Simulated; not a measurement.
# Structure search for Ca₃GeN

Computed with DFT PBE, scalar-relativistic, plane waves, PAW. All cells share a 420 eV cutoff and Γ-centred k meshes spaced at most about 0.3 Å⁻¹ (about 0.25 or finer for metals, 2π included). No spin polarisation.

The zero of energy is the elements' standard structures at the same level (N₂ as a molecule); no fitted shifts are applied.

Temperature and zero-point effects are left out. Only the structures computed here compete, so a lower one can exist. A magnetic state wasn't ruled out in cells without spin, among them Pm-3m, P-6m2, P4mm, P6/mmm at 27.2 Å³/atom, P6/mmm at 30.7 Å³/atom.

Invented guesses and database cells were relaxed alike, and ends that match in structure were merged. ΔE counts from the first row. Coordination counts Ge or N atoms around Ca (for each partner element, those within 1.25 times its shortest distance or 1.15 times the sum of covalent radii, where it is the nearest in units of that sum or under 1.3; a plus sign parts groups by distance over the sum of covalent radii; the shortest distance is added where it exceeds 1.18 times the sum of covalent radii; a slash parts the counts of unlike sites). The ends were matched against large subsets of the Crystallography Open Database and the Materials Project, so a missing match doesn't prove that a structure is unreported.

```tsv
#	reached from	type and space group	atoms	Å³/atom	coordination	ΔE (meV/atom)	gap on mesh (eV)	in databases	checks
1	a cell as deposited in COD	antiperovskite, Pm-3m (No. 221)	5	22.4	Ca 2+4	0	0.00	COD	no imaginary mode on a 2×2×2 q mesh
2	random cell	P-6m2 (No. 187)	5	27.1	Ca 3+3/6+6 from 5.7 Å	740	0.00	no match	-
3	random cell	P4mm (No. 99)	5	30.5	Ca 1/4	782	0.00	no match	-
4	random cell	P6/mmm (No. 191)	5	27.2	Ca 4 from 3.7 Å	1102	0.00	no match	-
5	random cell	P6/mmm (No. 191)	5	30.7	Ca 2	1272	0.00	no match	-
```

The lowest: Space group Pm-3m (No. 221), cubic, a = 4.817 Å. Ca is surrounded by 2 N at 2.41 Å, 4 Ge at 3.41 Å and 8 Ca at 3.41 Å; Ge has 12 Ca at 3.41 Å; N has 6 Ca at 2.41 Å. Its energy over the elements is −0.73 eV/atom. It is a structure that the Crystallography Open Database (COD) lists.

```
CELL_PARAMETERS angstrom
4.81728 0.00000 0.00000
0.00000 4.81728 0.00000
0.00000 0.00000 4.81728
ATOMIC_POSITIONS crystal
Ca 0.50000 0.00000 0.50000
Ca 0.00000 0.50000 0.50000
Ca 0.50000 0.50000 0.00000
Ge 0.00000 0.00000 0.00000
N 0.50000 0.50000 0.50000
```

The second: Space group P-6m2 (No. 187), hexagonal, a = 3.844 Å, c = 10.589 Å. Ca on a site of symmetry 3m is surrounded by 3 Ge at 2.97 Å, 3 N at 2.97 Å and 10 Ca at 3.84–4.00 Å; Ca on a site of symmetry -6m2 is surrounded by 12 Ca at 3.84–4.00 Å; Ge has 3 N at 2.22 Å and 6 Ca at 2.97 Å; N is surrounded by 3 Ge at 2.22 Å and 6 Ca at 2.97 Å. Counting Ge or N atoms around Ca, the first has Ca 2+4 and the second has Ca 3+3/6+6 from 5.7 Å. Shaken at random and relaxed again, row 1 came back. Cells without such a test can be saddle points.

```cif
data_structure
_symmetry_space_group_name_H-M 'P-6m2'
_symmetry_Int_Tables_number 187
_cell_length_a 3.8442
_cell_length_b 3.8442
_cell_length_c 10.5892
_cell_angle_alpha 90.000
_cell_angle_beta 90.000
_cell_angle_gamma 120.000
_cell_volume 135.52
loop_
_atom_site_label
_atom_site_type_symbol
_atom_site_symmetry_multiplicity
_atom_site_Wyckoff_symbol
_atom_site_fract_x
_atom_site_fract_y
_atom_site_fract_z
_atom_site_occupancy
Ca1 Ca 2 i 0.66667 0.33333 0.31430 1
Ca2 Ca 1 c 0.33333 0.66667 0.00000 1
Ge1 Ge 1 b 0.00000 0.00000 0.50000 1
N1 N 1 d 0.33333 0.66667 0.50000 1
```

Some candidate types were left out of the draw beforehand, so a known form may be missing.
